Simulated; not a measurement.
# Strain and the gap of KMgH3 (Pm-3m)

A 5-atom cell of KMgH3 started from a crystallographic database with hydrogen sites as listed, relaxed with r2SCAN. The symmetry is Pm-3m (No. 221, cubic); a = 3.992 Å in the conventional setting, 12.72 Å³ an atom. K is surrounded by 12 H at 2.82 Å; Mg is surrounded by 6 H at 2.00 Å; H is surrounded by 2 Mg at 2.00 Å and 4 K at 2.82 Å.

The axes x, y and z are those of this cell:
```
CELL_PARAMETERS angstrom
3.99199 0.00000 0.00000
0.00000 3.99199 0.00000
0.00000 0.00000 3.99199
ATOMIC_POSITIONS crystal
K 0.00000 0.00000 0.00000
Mg 0.50000 0.50000 0.50000
H 0.00000 0.50000 0.50000
H 0.50000 0.00000 0.50000
H 0.50000 0.50000 0.00000
```

Unstrained: The PBE gap is indirect, 2.535 eV (X to R), below the direct gap of 4.628 eV at R. r2SCAN gives an indirect gap of 3.200 eV, from X to R; the least direct gap is 5.299 eV at R. With HSE06 the valence top lies at X and the conduction bottom at R, 3.562 eV higher; the smallest vertical gap, at R, is 5.855 eV. Meshes: PBE 6×6×6, r2SCAN 6×6×6, HSE06 4×4×4. Strains are changes of length per length, and xy shears are angles. After each strain the atoms were relaxed again with r2SCAN within the symmetry that the strain leaves, so tilts or polar shifts that break it weren't tested; points keep the names that they have in the unstrained zone. Spin-unpolarised throughout; all numbers are computed.

Changes of the least gap in eV (an overlap counts as a negative gap):
```tsv
strain	volume change (%)	space group	PBE	r2SCAN	HSE06	energy rise, r2SCAN (meV/atom)
uniaxial +4.86 % along y	+4.9	P4/mmm	-0.166	-0.178	-0.185	6.0
xy shear, engineering strain (angle) -5.75 %	-0.1	Cmmm	-0.033	-0.035	-0.036	5.6
isotropic +5.75 % on every length	+18.3	Pm-3m	-0.534	-0.572	-0.605	38.3
```

Uniaxial +4.86 % along y, other directions held. HSE06: the gap goes from 3.562 to 3.377 eV (-0.185 eV). Stress change with r2SCAN, compression positive: xx -0.86, yy -2.93, zz -0.86 GPa.

Xy shear, engineering strain (angle) -5.75 %. HSE06: the gap goes from 3.562 to 3.526 eV (-0.036 eV); the X points, equivalent before, split by 25 meV, and the valence top lies at those like (0, 0, 1/2). Stress change with r2SCAN, compression positive: xx +0.11, yy +0.11, zz +0.03, xy +2.45 GPa.

Isotropic +5.75 % on every length. HSE06: the gap goes from 3.562 to 2.957 eV (-0.605 eV). Stress change with r2SCAN, compression positive: xx -4.63, yy -4.63, zz -4.63 GPa. For HSE06, dE_g/d ln V = -3.6 eV over this step.

The meshes of the hybrids are coarse, so their gaps aren't converged to the digits shown.

Wall time of the runs with 5 atoms in the input: PBE single point (4 runs), 0.59 to 1 s each; r2SCAN single point (4 runs), 1.2 to 2.2 s each; HSE06 single point (4 runs), 9.6 to 12 s each. They ran on 4 threads of Arm Neoverse V2. Launch command: `dft run input.yaml --threads 4 --pin off --max-ram 4608MiB --backend cpu --events-out ev --progress --plain --runs-dir out`. This isn't a like-for-like benchmark. The hosts were shared with other jobs. The program was a development build.
